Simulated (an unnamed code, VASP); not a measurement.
# Two plane-wave programs on HBr

```
H Br
1.0
     3.06000   -2.72000    0.00000
     3.06000    2.72000    0.00000
     0.00000    0.00000    5.61400
H Br
2 2
Direct
  0.92500 0.07500 0.82100
  0.07500 0.92500 0.32100
  0.69485 0.30515 0.89312
  0.25000 0.75000 0.50000
```

Alike in both runs: task single point; functional PBE; dispersion D3(BJ); k mesh 6 × 6 × 4; occupations gaussian, width 0.05 eV; no spin polarisation.

|  | VASP | unnamed code |
| --- | --- | --- |
| version | VASP 6.6.1 | unnamed code |
| potentials or method | VASP PAW PBE potentials, release 64 (H, Br) | scalar-relativistic, plane waves, PAW |
| plane-wave cutoff (eV) | 520 | 420 |
| valence electrons in the cell | 16 | 16 |

|  | VASP | unnamed code | unnamed code less VASP |
| --- | --- | --- | --- |
| gap on the k mesh at the Fermi level (eV) | 4.54 | 4.55 | +0.001 |
| least direct gap on the mesh (eV) | 4.54 | 4.55 | +0.001 |
| pressure (GPa) | 5.0 | 5.0 | +0.02 |
| largest component of the traceless stress (GPa) | 5.81 | 5.79 | -0.025 |
| rms of the force components (eV/Å) | 1.742 | 1.734 | -0.0082 |

Atom by atom the forces differ by 0.010 eV/Å (rms over components).

Caveats: forces of over 1 eV/Å show positions far from the minimum, so gaps and moduli don't describe the material at rest. A k mesh can miss the band edges.
